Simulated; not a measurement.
Co: one input, then a changed one

Structure from Materials Project entry mp-102 (possibly hypothetical), not relaxed further.

First run: DFT, r2SCAN, all-electron LAPW, scalar-relativistic.

Command: `dft run input.yaml --threads 1 --pin off --max-ram 3072MiB --backend cpu --events-out ev --progress --plain --runs-dir out` The run took 79 s on 1 thread of Arm Neoverse V1, with other jobs on the host.

```yaml
crystal:
  lattice:
    - [0.0, 1.7566572351, 1.7566572351]
    - [1.7566572351, 0.0, 1.7566572351]
    - [1.7566572351, 1.7566572351, 0.0]
  atoms:
    - { symbol: Co, position: [0.0, 0.0, 0.0], spin: 2.0 }
magnetization:
  spin_polarized: true
kpoints:
  mp_grid: { grid: [18, 18, 18] }
  band_path:
    path:
      - [0.0, 0.0, 0.0]
      - [0.5, 0.0, 0.5]
      - [0.625, 0.25, 0.625]
      - [0.375, 0.375, 0.75]
      - [0.0, 0.0, 0.0]
      - [0.5, 0.5, 0.5]
      - [0.5, 0.25, 0.75]
      - [0.5, 0.0, 0.5]
    npoints: 5
scf:
  occupations: { method: fermi_dirac, width: 0.05 }
hamiltonian:
  xc: r2scan
  pseudopotentials: { kind: all_electron, lapw: { basis_error: 0.001 } }
output:
  forces: true
  stress: true
  eigenvalues: true
```

Result: converged; pressure 0.27 GPa; moment 1.83 μB; 16 SCF iterations.

The input is then changed:

```diff
@@ -23,4 +23,6 @@
 scf:
   occupations: { method: fermi_dirac, width: 0.05 }
+  convergence: { dr2_threshold: 1.0e-05 }
+  algorithm: direct_min
 hamiltonian:
   xc: r2scan
```

Problem. Predict the outcome of the changed run.

Solution. It converged; energy at zero smearing 0.0 meV/atom from the first run; pressure 0.26 GPa; moment 1.83 μB; 8 SCF iterations.
